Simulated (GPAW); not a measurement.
# CsPbCl3 (Pm-3m) in GPAW: notebook, part 2 of 2

GPAW 26.7.0. Earlier steps stand in the parts before.

## (3) Equation of state, PBE+D4

run.py

```python
from ase.calculators.mixing import SumCalculator
from ase.eos import EquationOfState
from ase.io import Trajectory, read
from ase.units import GPa
from dftd4.ase import DFTD4
from gpaw import GPAW, PW

atoms = read('CsPbCl3.cif')

traj = Trajectory('eos.traj', 'w')
volumes, energies = [], []
for x in [0.94, 0.96, 0.98, 1.0, 1.02, 1.04, 1.06]:
    a = atoms.copy()
    a.set_cell(atoms.cell * x**(1 / 3), scale_atoms=True)
    calc = GPAW(mode=PW(600),
                xc='PBE',
                kpts={'size': (4, 4, 4), 'gamma': True},
                occupations={'name': 'fermi-dirac', 'width': 0.05},
                nbands=37,
                convergence={'density': 1e-05, 'energy': 1e-05},
                maxiter=150,
                txt=f'eos-{x:.2f}.txt')
    a.calc = SumCalculator([calc, DFTD4(method='pbe')])
    energies.append(a.get_potential_energy())
    volumes.append(a.get_volume())
    p = -a.get_stress()[:3].mean() / GPa
    calc.write(f'eos-{x:.2f}.gpw')
    traj.write(a)
    print(f'{x:.2f} {volumes[-1]:10.4f} A^3 {energies[-1]:14.6f} eV {p:9.3f} GPa', flush=True)

v0, e0, B = EquationOfState(volumes, energies, eos='birchmurnaghan').fit()
print(f'V0 = {v0:.4f} A^3, E0 = {e0:.6f} eV, B0 = {B / GPa:.2f} GPa')
```

CsPbCl3.cif

```cif
data_CsPbCl3
_cell_length_a 5.60500000
_cell_length_b 5.60500000
_cell_length_c 5.60500000
_cell_angle_alpha 90.00000000
_cell_angle_beta 90.00000000
_cell_angle_gamma 90.00000000
_space_group_name_H-M_alt 'P1'
_space_group_name_Hall 'P 1'
_space_group_IT_number 1
loop_
_space_group_symop_operation_xyz
'x,y,z'
loop_
_atom_site_label
_atom_site_type_symbol
_atom_site_symmetry_multiplicity
_atom_site_Wyckoff_symbol
_atom_site_fract_x
_atom_site_fract_y
_atom_site_fract_z
_atom_site_occupancy
Pb1 Pb 1 a 0.5000000000 0.5000000000 0.5000000000 1
Cs1 Cs 1 a 0.0000000000 0.0000000000 0.0000000000 1
Cl1 Cl 1 a 0.5000000000 0.0000000000 0.5000000000 1
Cl2 Cl 1 a 0.0000000000 0.5000000000 0.5000000000 1
Cl3 Cl 1 a 0.5000000000 0.5000000000 0.0000000000 1
```

Potentials or basis: GPAW PAW data sets (gpaw-data 1.2.1), pw.

On the command line:

```sh
$ OMP_NUM_THREADS=1 python run.py
```

Results (log left out):

```
Equilibrium volume                      : 36.63 Å³/atom
Bulk modulus                            : 24 GPa
Pressure derivative of the bulk modulus : 4.6
```

Energy against volume, from the lowest point:
```
volume (Å³/atom)  energy (meV/atom)
          33.104              30.67
          33.809              18.86
          34.513              10.21
          35.217               4.36
          35.922               1.03
          36.626               0.00
          37.330               0.96
```

## (4) Equation of state, PBEint

Changes to run.py since step 3:

```diff
@@ -1,2 +1 @@
-from ase.calculators.mixing import SumCalculator
 from ase.eos import EquationOfState
@@ -4,6 +3,7 @@
 from ase.units import GPa
-from dftd4.ase import DFTD4
-from gpaw import GPAW, PW
+from gpaw import GPAW, PW, setup_paths
 
-atoms = read('CsPbCl3.cif')
+setup_paths.insert(0, '.')
+
+atoms = read('POSCAR')
 
@@ -15,3 +15,3 @@
     calc = GPAW(mode=PW(600),
-                xc='PBE',
+                xc='GGA_X_PBEINT+GGA_C_PBEINT',
                 kpts={'size': (4, 4, 4), 'gamma': True},
@@ -22,4 +22,4 @@
                 txt=f'eos-{x:.2f}.txt')
-    a.calc = SumCalculator([calc, DFTD4(method='pbe')])
-    energies.append(a.get_potential_energy())
+    a.calc = calc
+    energies.append(a.get_potential_energy(force_consistent=True))
     volumes.append(a.get_volume())
```

POSCAR

```
CsPbCl3
1.0
    5.6050000000      0.0000000000      0.0000000000
    0.0000000000      5.6050000000      0.0000000000
    0.0000000000      0.0000000000      5.6050000000
Pb Cs Cl
1 1 3
Direct
    0.5000000000      0.5000000000      0.5000000000
    0.0000000000      0.0000000000      0.0000000000
    0.5000000000      0.0000000000      0.5000000000
    0.0000000000      0.5000000000      0.5000000000
    0.5000000000      0.5000000000      0.0000000000
```

Potentials or basis: PAW data sets generated in the run's folder for this functional, pw.

On the command line:

```sh
$ gpaw-setup -f GGA_X_PBEINT+GGA_C_PBEINT Cl Cs Pb
$ OMP_NUM_THREADS=1 python run.py
```

Output:

```text
__  _  _
 | _ |_)|_||  |
 |__||  | ||/\| - 26.7.0

Input parameters:
  mode=PW(ecut=600.0),
  convergence={'density': 1e-05, 'energy': 1e-05},
  kpts=MonkhorstPack(size=(4, 4, 4), gamma=True),
  maxiter=150,
  nbands=37,
  occupations=Occupations(name='fermi-dirac', width=0.05),
  xc=XC(name='GGA_X_PBEINT+GGA_C_PBEINT')

Diagonalizing LCAO Hamiltonian
Converting LCAO to pw mode
    .------------.
   /|            |
  / |            |
 *  |            |
 |  |            |
 | Cl    Pb      |
 |  |   Cl       |
 |  .------------.
 | /     Cl     /
 |/            /
 Cs-----------*

Atoms  # Å, Bohr magnetons
|   | symbol |        x |        y |        z |    initial magnetic moments |
|---|--------|----------|----------|----------|-----------------------------|
| 0 |     Pb | 2.745290 | 2.745290 | 2.745290 | ( 0.0000,  0.0000,  0.0000) |
| 1 |     Cs | 0.000000 | 0.000000 | 0.000000 | ( 0.0000,  0.0000,  0.0000) |
| 2 |     Cl | 2.745290 | 0.000000 | 2.745290 | ( 0.0000,  0.0000,  0.0000) |
| 3 |     Cl | 0.000000 | 2.745290 | 2.745290 | ( 0.0000,  0.0000,  0.0000) |
| 4 |     Cl | 2.745290 | 2.745290 | 0.000000 | ( 0.0000,  0.0000,  0.0000) |

Unit cell  # Å
| periodic |        x |        y |        z |  lengths |    angles |
|----------|----------|----------|----------|----------|-----------|
|      yes | 5.490580 | 0.000000 | 0.000000 | 5.490580 | 90.000000 |
|      yes | 0.000000 | 5.490580 | 0.000000 | 5.490580 | 90.000000 |
|      yes | 0.000000 | 0.000000 | 5.490580 | 5.490580 | 90.000000 |

Number of symmetries: 48
Symmetry operations  # r_c * U_cc + t_c -> r_c
|    | kind |            matrix            |
[... 196 lines left out ...]

convergence criteria:
- Maximum integral of absolute [dens]ity change: 1e-05 electrons / valence electron
- Maximum [total energy] change in last 3 cyles: 1e-05 eV / valence electron
- Maximum integral of absolute [eigenst]ate change: 4e-08 eV^2 / valence electron
maximum number of iterations: 150

SCF iterations
|iter     | |      energy | eigst |  dens |
|---------|-|-------------|-------|-------|
|iter:   1| |  -18.297769 | -0.01 |       |
|iter:   2| |  -18.231271 | -1.69 | -1.29 |
|iter:   3| |  -17.785117 | -1.83 | -1.33 |
|iter:   4| |  -17.775843 | -3.04 | -1.79 |
|iter:   5| |  -17.779346 | -4.02 | -2.26 |
|iter:   6| |  -17.779755 | -4.90 | -2.91 |
|iter:   7| |  -17.779785c| -6.12 | -3.55 |
|iter:   8| |  -17.779792c| -6.87 | -3.97 |
|iter:   9| |  -17.779792c| -7.98c| -4.84 |
|iter:  10| |  -17.779792c| -8.19c| -5.35c|

Converged in 10 steps
Energy contributions relative to reference atoms: (reference = -816457.526925)

Energy contributions:
  Kinetic:          37.628978
  Coulomb:         -36.515846
  Zero:             -0.033874
  External:          0.000000
  Xc:              -18.859050
  Entropy:          -0.000000
  Spinorbit:         0.000000
  ----------------------------
  Free energy:     -17.779792
  Extrapolated:    -17.779792

dipole moment: (-51.445368, -51.445368, -51.445368)  # |e|*Ang

Fermi level: 4.742
Eigenvalues  # (at kpt = [0.000, 0.000, 0.000])
| band index |      eig [eV] | occ [0-2] |
|------------|---------------|-----------|
|          0 |       -17.739 |     2.000 |
|        ... |               |           |
|         14 |        -1.400 |     2.000 |
|         15 |        -1.400 |     2.000 |
|         16 |         0.800 |     2.000 |
|         17 |         0.800 |     2.000 |
|         18 |         0.800 |     2.000 |
|         19 |         0.939 |     2.000 |
[... 8 lines left out ...]
|         28 |        10.193 |     0.000 |
|         29 |        10.193 |     0.000 |
|        ... |               |           |
|         36 |        14.688 |     0.000 |

Gap: 1.475 eV
Transition (v -> c):
  (s=0, k=9, n=21, [0.50, 0.50, 0.50]) -> (s=0, k=9, n=22, [0.50, 0.50, 0.50])
No difference between direct/indirect transitions

Stress tensor  # eV/Ang^3
|         x |         y |         z |
|-----------|-----------|-----------|
| -0.018123 | -0.000000 |  0.000000 |
| -0.000000 | -0.018123 |  0.000000 |
|  0.000000 |  0.000000 | -0.018123 |

# Writing to eos-0.94.gpw (mode='')
```

stdout:

```text
0.94   165.5216 A^3     -17.779792 eV     2.904 GPa
0.96   169.0433 A^3     -17.837124 eV     2.180 GPa
0.98   172.5651 A^3     -17.879266 eV     1.533 GPa
1.00   176.0868 A^3     -17.907923 eV     0.953 GPa
1.02   179.6086 A^3     -17.924444 eV     0.434 GPa
1.04   183.1303 A^3     -17.929648 eV    -0.032 GPa
1.06   186.6520 A^3     -17.925581 eV    -0.448 GPa
V0 = 183.2848 A^3, E0 = -17.929822 eV, B0 = 23.04 GPa
```

Results:

| Item | Value |
| --- | --- |
| Equilibrium volume | 36.66 Å³/atom |
| Bulk modulus | 23 GPa |
| Pressure derivative of the bulk modulus | 4.7 (rough: it moves with the points fitted) |

Energy against volume, from the lowest point:
| volume (Å³/atom) | energy (meV/atom) |
| --- | --- |
| 33.104 | 29.97 |
| 33.809 | 18.50 |
| 34.513 | 10.08 |
| 35.217 | 4.35 |
| 35.922 | 1.04 |
| 36.626 | 0.00 |
| 37.330 | 0.81 |

Spin-orbit coupling is left out, which matters for the levels of Cs, Pb. Zero-point motion and thermal expansion aren't in these numbers.

## (5) Single point, TB-mBJ

run.py

```python
from ase.dft.bandgap import bandgap
from ase.io import read, write
from gpaw import GPAW, PW

atoms = read('CsPbCl3.cif')

calc = GPAW(mode=PW(600),
            xc='TB09',
            kpts={'size': (4, 4, 4), 'gamma': True},
            occupations={'name': 'fermi-dirac', 'width': 0.05},
            nbands=37,
            convergence={'density': 1e-05, 'energy': 1e-05},
            eigensolver='cg',
            maxiter=150,
            txt='gpaw.txt')
atoms.calc = calc
energy = atoms.get_potential_energy()
calc.write('gs.gpw')
write('result.traj', atoms)
print('Fermi level:', round(calc.get_fermi_level(), 4), 'eV')
print(f'Gap: {bandgap(calc)[0]:.4f} eV, direct: {bandgap(calc, direct=True)[0]:.4f} eV')
```

CsPbCl3.cif is that of step 3.

Potentials or basis: GPAW PAW data sets for LDA (gpaw-data 1.2.1), pw.

On the command line:

```sh
$ OMP_NUM_THREADS=1 python run.py
```

The run converged. Its results:

```yaml
Band_gap_on_the_k_mesh: 2.86 eV, direct
```

Levels at points of the mesh, in eV from the valence-band top:
```csv
k point,band 18,band 19,band 20,band 21,band 22,band 23,band 24,band 25,band 26,band 27
"(0.00, 0.00, 0.00)",-3.06,-3.06,-2.99,-2.99,-2.99,5.31,5.64,5.64,6.08,6.08
"(0.50, 0.00, 0.00)",-3.13,-3.12,-3.06,-3.06,-1.90,3.76,6.10,6.10,6.19,6.34
"(0.50, 0.50, 0.00)",-3.20,-3.18,-3.18,-2.72,-0.90,3.32,3.32,5.69,6.34,6.77
"(0.50, 0.50, 0.50)",-3.26,-2.72,-2.72,-2.72,0.00,2.86,2.86,2.86,6.35,6.35
```

Caveat: a model potential gives levels but no total energy; the PAW data sets were made with another functional, which shifts forces and pressure a little; spin-orbit coupling is left out, which as a rule narrows the gap of such compounds by several tenths of an eV.

## (6) The runs side by side

```csv
task,level,potentials or basis,V0 of scaled cells (Å³/atom),B0 (GPa)
equation of state,r2SCAN,"GPAW PAW data sets (gpaw-data 1.2.1), pw",-,-
equation of state,PBE+D4,"GPAW PAW data sets (gpaw-data 1.2.1), pw",36.63,24
equation of state,PBEint,"PAW data sets generated in the run's folder for this functional, pw",36.66,23
single point,TB-mBJ,"GPAW PAW data sets for LDA (gpaw-data 1.2.1), pw",-,-
```

Alike in all rows: no spin polarisation; cell as given; k mesh 4 × 4 × 4; cutoff (eV) 600; smearing fermi-dirac 0.05 eV.

Caveats: the PAW data sets were made with another functional, which shifts forces and pressure a little (some runs); a model potential gives levels but no total energy (some runs); spin-orbit coupling is left out, which as a rule narrows the gap of such compounds by several tenths of an eV (some runs).

Total energies depend on the potentials used, so only differences within one code and one set of settings carry meaning.
